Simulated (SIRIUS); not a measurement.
Runs of SIRIUS 7.10.0 on Th. It takes space group Im-3m (No. 229, cubic). Conventional cell: a = 4.110 Å, b = 4.110 Å, c = 4.110 Å, α = 90.00°, β = 90.00°, γ = 90.00°. Th (site symmetry m-3m) is surrounded by 8 Th at 3.56 Å. This isn't the form of Th at room conditions, which is fcc.

```csv
level,U,form of the Hubbard term,hubbard projectors,start of the occupations,gap on the mesh (eV),pressure (GPa)
PBEsol+U,Th f U = 8 eV,simplified (Dudarev),orthogonalised atomic orbitals,the program's own,none,1.2
PBEsol,-,-,-,-,none,-6.3
PBE,-,-,-,-,none,(b)
PBEsol+U,Th f U = 2 eV,simplified (Dudarev),orthogonalised atomic orbitals,the program's own,none,-3.7
PBEsol+U,Th f U = 6 eV,simplified (Dudarev),orthogonalised atomic orbitals,the program's own,none,(a)
PBEsol+U,Th f U = 4 eV,simplified (Dudarev),orthogonalised atomic orbitals,the program's own,none,-1.6
```

Alike in all rows: task single point; potentials or basis in-house norm-conserving actinide files, PBE (scalar relativistic); no spin polarisation; cell as given; k mesh 9 × 9 × 9; cutoff (eV) 960; smearing fermi-dirac 0.05 eV.

Estimate the missing entries.

(a) -0.1; (b) -3.4.

Caveats: spin-orbit coupling is left out, which moves the levels of the heavy elements; the potentials were made for another functional, which shifts forces and pressure (some runs); U without spin polarisation on a metal has little footing (some runs); the U is typed as a test and isn't derived for this compound (some runs).

A k mesh can miss the band edges, and the runs leave out spin-orbit coupling on Th.

A gap of «none» marks a metal or a gap under the smearing width.

Wall times: PBE single point, 29 s on one thread of Arm Neoverse V2; PBEsol single point, 43 s on one thread of Arm Neoverse V1; PBEsol+U single point (4 runs), 44 to 78 s each on one thread of Arm Neoverse V1. The times give a sense of scale, and aren't a controlled comparison. The hosts were shared with other jobs, which can slow a run.
